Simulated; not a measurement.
# AlMo4S8: do the settings matter for the field gradients?

Cell: a COD entry, atoms as given.

Space group F-43m (No. 216); a = 9.7185 Å.

```csv
site,Wyckoff,site symmetry,x,y,z
Al,4a,-43m,0.0000,0.0000,0.0000
Mo,16e,.3m,0.3972,0.6028,0.6028
S6,16e,.3m,0.6345,0.3655,0.3655
S10,16e,.3m,0.6337,0.3663,0.8663
```

One atom of each set is listed; the run and its k-mesh use a cell of 13 atoms with edges of 6.87, 6.87, 6.87 Å.

Reference run. Computed with an electronic-structure code: DFT, PBE, plane waves and PAW, scalar-relativistic, 420 eV cutoff, Γ-centred 6×6×6 k-points, Fermi–Dirac smearing 0.05 eV.

(1) The input is changed as follows: `hamiltonian.xc`: pbe → lda. What happens to V_zz (10²¹ V/m²) and η?

Results:

(1) 

```
site  V_zz reference  η reference  V_zz changed  η changed
  Mo            0.99         0.00          1.11       0.00
  S6           -3.86         0.00         -3.94       0.00
 S10            2.53         0.00          2.37       0.00
```

The largest change of V_zz is on S10, from 2.53 to 2.37. In per cent, |V_zz| changes by -6 to +2 on S (all sites that start above 2). Sites without a gradient aren't listed. At these positions the changed run has forces up to 0.5 eV/Å, so its atoms aren't at their own equilibrium. Its pressure is -5 GPa, against 2 GPa in the reference run. SCF iterations: 7 and 7.

On the reference run: The largest force is 0.3 eV/Å, so the atoms aren't at the calculated equilibrium and relaxing them would move these values. The run finds no gap above 0.1 eV (a metal, or nearly one), so the gradients can move by 10 % or more with the k-mesh. Without spin–orbit coupling (the program notes it for Mo) the gradients can shift by some per cent, and by up to a factor of two, as the program warns.

Of two timed runs behind this (inputs of 13 atoms), the shorter took 30 s of wall time and the longer 31 s, on one thread of Arm Neoverse V1. Launch command: `dft run input.yaml --threads 1 --pin off --max-ram 2560MiB --backend cpu --events-out ev --progress --plain --runs-dir out`. The hosts were shared with other jobs. The program was a development build.
